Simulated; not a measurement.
**Bands of MnAu**

```
Mn Au
1.0
     3.18872    0.00000    0.00000
     0.00000    3.18872    0.00000
     0.00000    0.00000    3.30986
Mn Au
1 1
Cartesian
  1.5944 1.5944 1.6549
  0.0000 0.0000 0.0000
```

Atom numbers follow the list: Mn1, Au2.

Structure from Materials Project entry mp-12675 (possibly hypothetical), not relaxed further.

Other magnetic orders may lie lower; this is the state that the run reached.

Spin–orbit coupling is left out, though it moves levels of the heavy atoms by tenths of an eV or more.

Theory: DFT, PBE, all-electron LAPW, scalar-relativistic.

The runs use a Γ-centred 10×10×10 k mesh, Fermi–Dirac smearing of 0.03 eV, basis error target 0.25 meV/atom, spin-polarised from start moments Mn1 4 μB, ending with a cell moment of 4.19 μB.

Points in fractions of the reciprocal vectors of this cell: Γ (0, 0, 0), X (0, 0.5, 0), M (0.5, 0.5, 0), Z (0, 0, 0.5), R (0, 0.5, 0.5), A (0.5, 0.5, 0.5). The path joins them by straight lines in the order Γ–X–M–Γ–Z–R–A–Z–X; legs that retrace an earlier one aren't tabulated. Energies are in eV from the Fermi level.

(1) List the spin-down levels at Γ between -8 and 6 eV.

(2) List the spin-down levels at Z between -8 and 6 eV.

(3) List the spin-down levels at M between -8 and 6 eV.

(4) What is the band gap?

Results:

(1) -5.87, -5.83, -3.97 (×2), -3.82, 0.79, 0.96, 1.83 (×2), 1.83, 5.84.

(2) -6.64, -5.42, -4.37 (×2), -4.04, -3.61, -2.42, 0.03, 0.69 (×2), 1.48, 2.22.

(3) -6.23, -5.75, -4.84 (×2), -2.89, -1.27, -0.39 (×2), 1.35, 1.86 (×2), 2.22, 4.49.

(4) none: bands cross the Fermi level, a metal.

Cost: the run behind this (2 atoms in its input) took 2.2 min (wall time) on one thread of Arm Neoverse V2. The command was `dft run input.yaml --threads 1 --pin off --max-ram 3072MiB --backend cpu --events-out ev --progress --plain --runs-dir out`. The host was shared, so the time is rough. The program was a development build.
